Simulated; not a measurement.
# Mn3Si: single point with PBE

Crystal: Mn3Si.

```xyz
4
Lattice="0.0000 2.8610 2.8610 2.8610 0.0000 2.8610 2.8610 2.8610 0.0000" Properties=species:S:1:pos:R:3 pbc="T T T"
Mn    4.2915    4.2915    4.2915
Mn    1.4305    1.4305    1.4305
Mn    2.8610    2.8610    2.8610
Si    0.0000    0.0000    0.0000
```

```json
{"Program": "unnamed code", "Task": "single point", "Functional": "PBE", "Potentials or basis": "built-in PAW", "Cutoff": "420 eV (not typed: the program's choice for these potentials)", "k mesh": "7 × 7 × 7", "Occupations": "fermi-dirac, width 0.05 eV", "Spin": "collinear spin, ferromagnetic start", "Starting moments": "[4.0, 4.0, 4.0, 0.0] μB", "Fixed moment": "12 μB"}
```

```
Pressure        : 50.2 GPa
Net moment      : 12.00 μB per cell
Absolute moment : 12.00 μB per cell
Site moments    : Mn +3.53, +3.78; Si +0.10 μB
```

It took 3.5 s on 2 threads of Arm Neoverse V1 (shared host), peak memory 0.34 GiB.

Caveat: the pressure on the cell as given is tens of GPa; the total moment is fixed, so each spin has its own Fermi level; the thresholds are loose for stress.
